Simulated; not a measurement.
Time and memory for LuB₂C

```yaml
crystal:
  lattice:
    - [6.65531474, 0.0, 0.0]
    - [0.0, 6.77345949, 0.0]
    - [0.0, 0.0, 3.57654557]
  atoms:
    - { symbol: Lu, position: [0.81102409, 0.19357897, 0.5] }
    - { symbol: Lu, position: [0.18897591, 0.80642103, 0.5] }
    - { symbol: Lu, position: [0.31102409, 0.30642103, 0.5] }
    - { symbol: Lu, position: [0.68897591, 0.69357897, 0.5] }
    - { symbol: B, position: [0.59654666, 0.40730726, 0.0] }
    - { symbol: B, position: [0.40345334, 0.59269274, 0.0] }
    - { symbol: B, position: [0.09654666, 0.09269274, 0.0] }
    - { symbol: B, position: [0.90345334, 0.90730726, 0.0] }
    - { symbol: B, position: [0.84686333, 0.46764092, 0.0] }
    - { symbol: B, position: [0.15313667, 0.53235908, 0.0] }
    - { symbol: B, position: [0.34686333, 0.03235908, 0.0] }
    - { symbol: B, position: [0.65313667, 0.96764092, 0.0] }
    - { symbol: C, position: [0.54117642, 0.17842468, 0.0] }
    - { symbol: C, position: [0.45882358, 0.82157532, 0.0] }
    - { symbol: C, position: [0.04117642, 0.32157532, 0.0] }
    - { symbol: C, position: [0.95882358, 0.67842468, 0.0] }
kpoints:
  mp_grid: { grid: [5, 5, 9] }
scf:
  occupations: { method: fermi_dirac, width: 0.05 }
hamiltonian:
  xc: r2scan
  pseudopotentials: { kind: paw, frozen_core: stored }
output:
  forces: true
  stress: true
  populations: true
  efg: { quadrupole_moments_barn: { Lu: 3.49, B: 0.04059 } }
```

```sh
dft run input.yaml --threads 1 --pin off --max-ram 3072MiB --backend cpu --events-out ev --progress --plain --runs-dir out
```

It runs on 1 thread of AMD EPYC 9R14 (Zen 4) (x86_64; 16 cores open to the job, memory cap 3.0 GiB, no GPU), a shared host with a load of 0.3 a core.

(1) How much time and memory should be set aside?

Results:

(1) About 67 s of wall time (68 s of CPU time) and 1.1 GiB. The run holds 140 valence electrons in 86 bands, about 4105 plane waves a k-point and 45 irreducible k-points, and took 9 SCF iterations. Times on a shared host vary by tens of per cent.
